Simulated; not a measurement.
**Zone-centre phonons of AlAs at 15 GPa: input and output**

Theory: DFT LDA, scalar-relativistic, plane waves, PAW.

Launched with:
```bash
dft run input.yaml --threads 1 --pin off --max-ram 3072MiB --backend cpu --events-out ev --progress --plain --runs-dir out
```

Input (bare energies are in eV):
```yaml
crystal:
  lattice:
    - [3.7777010304, 0.0, 0.0]
    - [-1.8888505152, 3.2715850602, 0.0]
    - [0.0, 0.0, 6.2322918323]
  atoms:
    - { symbol: Al, position: [0.3333333333, 0.6666666667, 0.0013688778] }
    - { symbol: Al, position: [0.6666666667, 0.3333333333, 0.5013688778] }
    - { symbol: As, position: [0.3333333333, 0.6666666667, 0.3746311222] }
    - { symbol: As, position: [0.6666666667, 0.3333333333, 0.8746311222] }
basis:
  ecutwfc: 420
kpoints:
  mp_grid: { grid: [12, 12, 6] }
hamiltonian:
  xc: lda
scf:
  occupations: { method: fixed }
output:
  eigenvalues: true
phonons:
  method: dfpt
  dielectric: true
  rigid_motions: translations
  eigenvectors: true
```

The end of the output:
```
--- Phonons (Γ-DFPT): 4 representative perturbations + reference, on 242 of 864 k-points (Σ response iterations 12) ---
  k mesh reduced under 2 symmetry operations, with k and −k counted as one. Each operation leaves every solved perturbation unchanged. A smaller set is not considered because the run solves the response ...
  ASR residual: 3.041e-4 → 0.000e0 eV/Å²; symmetrization residual: 8.967e-6 eV/Å²
  ASR residual per site (eV/Å²): 3.90e-5 3.90e-5 3.04e-4 3.04e-4
  Γ frequencies (cm⁻¹): 0.00 0.00 0.00 35.28 35.28 234.66 420.01 420.01 421.13 421.52 421.52 432.58
  ε∞ (high-frequency dielectric tensor):
        8.918464     0.000000     0.000000
        0.000000     8.918464     0.000000
        0.000000     0.000000     9.374143
  ε⁰ (static dielectric tensor: ions relaxed, cell fixed):
       10.360438     0.000000     0.000000
       -0.000000    10.360438     0.000000
        0.000000     0.000000    11.096726
  ε⁰ − ε∞ (ionic part):
        1.441974    -0.000000    -0.000000
       -0.000000     1.441974     0.000000
       -0.000000     0.000000     1.722583
  softest optical mode at Γ: 35.28 cm⁻¹; the repairs (sum rule, projections) moved no ω² at Γ by more than (1.48 cm⁻¹)²
  Born effective charges Z* (e; rows j = field, columns β = displacement):
    site 0:
         1.99448    0.00000    0.00000
        -0.00000    1.99448    0.00000
         0.00000    0.00000    2.17791
    site 1:
         1.99448   -0.00000   -0.00000
        -0.00000    1.99448    0.00000
        -0.00000    0.00000    2.17791
    site 2:
        -1.99448    0.00000    0.00000
         0.00000   -1.99448   -0.00000
        -0.00000   -0.00000   -2.17791
    site 3:
        -1.99448   -0.00000   -0.00000
         0.00000   -1.99448   -0.00000
        -0.00000   -0.00000   -2.17791
  Z* charge neutrality: 2.229e-3 e pre-enforcement
  solved inside a basis spanned on kpoints, on 12×12×6 k-points, its susceptibility summed on 16×16×8: ε∞ is read to err by 3.5e-2, Z* by 1.7e-2 e (field_mesh: kpoints solves on kpoints); Z* is corrected for ...
  optical modes at Γ without the LO–TO term, one row a degenerate level:
      ω (cm⁻¹) modes IR ((D/Å)²/amu)
         35.28      2             0.0000
        234.66      1             0.0000
        420.01      2             0.0000
        421.13      1            11.0328
        421.52      2            18.5052
        432.58      1             0.0000
  optical modes at Γ + LO–TO along q̂ = [1.0000, 0.0000, 0.0000]:
      ω (cm⁻¹) modes IR ((D/Å)²/amu)
         35.28      2             0.0000
        234.66      1             0.0000
        420.01      2             0.0000
        421.13      1            11.0328
        421.52      1             9.2526
        432.58      1             0.0000
        454.32      1             9.2526
  optical modes at Γ + LO–TO along q̂ = [0.0000, 1.0000, 0.0000]:
      ω (cm⁻¹) modes IR ((D/Å)²/amu)
         35.28      2             0.0000
        234.66      1             0.0000
        420.01      2             0.0000
        421.13      1            11.0328
        421.52      1             9.2526
        432.58      1             0.0000
        454.32      1             9.2526
  optical modes at Γ + LO–TO along q̂ = [0.0000, 0.0000, 1.0000]:
      ω (cm⁻¹) modes IR ((D/Å)²/amu)
         35.28      2             0.0000
        234.66      1             0.0000
        420.01      2             0.0000
        421.52      2            18.5052
        432.58      1             0.0000
        458.19      1            11.0328
```

The run took 8.3 min on 1 thread of Arm Neoverse V1 (shared host), peak memory 1.8 GiB.

Other phases may be more stable at this pressure. The run warned that the force constants aren't converged on this k mesh, so the frequencies and all that is formed from them are rough.

This wurtzite form isn't the usual stable structure of the compound at low pressure.